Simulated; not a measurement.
## Relaxing NaTl

Computed with DFT PBE, scalar-relativistic, plane waves, PAW. Cutoff 420 eV, Γ-centred k mesh, Gaussian smearing, no spin polarisation in the final step.

The start is a database structure of NaTl, space group Fd-3m (No. 227).

```
Na Tl
1.0
     0.00000    3.73530    3.73530
     3.73530    0.00000    3.73530
     3.73530    3.73530    0.00000
Na Tl
2 2
Direct
  0.50000 0.50000 0.50000
  0.75000 0.75000 0.75000
  0.00000 0.00000 0.00000
  0.25000 0.25000 0.25000
```

Steps on the 12×12×12 mesh (4 atoms). 4 of 5 steps are shown, and the free energy counts from the last. Trial steps that were taken back and renewals of the plane-wave basis can be among the rows.

| step | ΔF (meV/atom) | V (Å³/atom) | P (GPa) |
| --- | --- | --- | --- |
| 1 | 11.8 | 26.06 | 1.83 |
| 2 | 2.5 | 27.26 | 0.74 |
| 3 | 0.3 | 28.15 | 0.10 |
| 5 | 0.0 | 28.30 | 0.00 |

A final relaxation ran on a 12×12×12 mesh. The relaxed crystal, Fd-3m (No. 227):

Space group Fd-3m:1 (No. 227). a = 7.679 Å, b = 7.679 Å, c = 7.679 Å, α = 90.00°, β = 90.00°, γ = 90.00°
| atom | site | symmetry | x | y | z |
| --- | --- | --- | --- | --- | --- |
| Na | 8b | -43m | 0.0000 | 0.0000 | 0.5000 |
| Tl | 8a | -43m | 0.5000 | 0.0000 | 0.5000 |

* Volume per atom: 28.30 Å³
* Density: 6.67 g/cm³
* Energy over the elements: -0.12 eV/atom
* Gap on the 12×12×12 mesh: 0 eV (a metal)

Energies over the elements count from the elements' standard structures at the same level, with no empirical corrections.

The final run used a 12×12×12 mesh on its 4-atom cell and 0.10 eV smearing. The k mesh leaves about 4 meV/atom of noise in metals. Spin–orbit coupling is left out.

Symmetry constrained the relaxation, so the result can be a saddle point.

Cost: 2 runs of about 1.5 core-minutes in all, on Intel Xeon Platinum 8259CL (Skylake/Cascade Lake) (shared hosts).